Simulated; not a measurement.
**Ionic part of the dielectric constant of AlGaN$_{2}$ at 5 GPa, mode by mode**

These are results of an electronic-structure code, DFT PBE, scalar-relativistic, plane waves, PAW, not measurements. Cutoff 420 eV, 8×8×6 k-points (Γ-centred), fixed occupations. No spin polarisation. Phonons by linear response, acoustic sum rule imposed.

The structure is tetragonal, space group P-4m2 (No. 115). The conventional cell has a = 3.142 Å, b = 3.142 Å, c = 4.423 Å, α = 90.00°, β = 90.00°, γ = 90.00°. Al (site symmetry -4m2) is surrounded by 4 N at 1.89 Å. Ga (site symmetry -4m2) is surrounded by 4 N at 1.95 Å. N (site symmetry 2mm) is surrounded by 2 Al at 1.89 Å and 2 Ga at 1.95 Å.

Other phases may be more stable at this pressure. The run warned that the force constants aren't converged on this k mesh, so the frequencies and all that is formed from them are rough.

The primitive cell has V = 43.66 Å³ and ε∞,zz = 5.152. Each polar mode adds Δε = (4.92064×10⁷/V)·S/ν² along z, with S its oscillator strength in e²/amu, ν in cm⁻¹ and V in Å³.

**Question.** From these modes, find each Δε and ε0,zz.
```
ν (cm⁻¹) S_zz (e²/amu)
   438.1         0.1004
   619.4          1.226
```

**Answer.**
| ν (cm⁻¹) | Δε |
| --- | --- |
| 438.1 | 0.59 |
| 619.4 | 3.60 |

The sum is 4.190, so ε0,zz = 9.34; the run's tensor has 9.34.

**Question.** Where do the longitudinal modes lie for a wave vector along z?

**Answer.** At 448, 815 cm⁻¹. The Lyddane–Sachs–Teller product Π(ν_LO/ν_TO)² = 1.81 matches ε0/ε∞ = 1.81.

Whether AlGaN2 exists in this form wasn't checked.

Cost: 1 run of about 2 core-minutes, on Intel Xeon Platinum 8375C (Ice Lake) (shared hosts).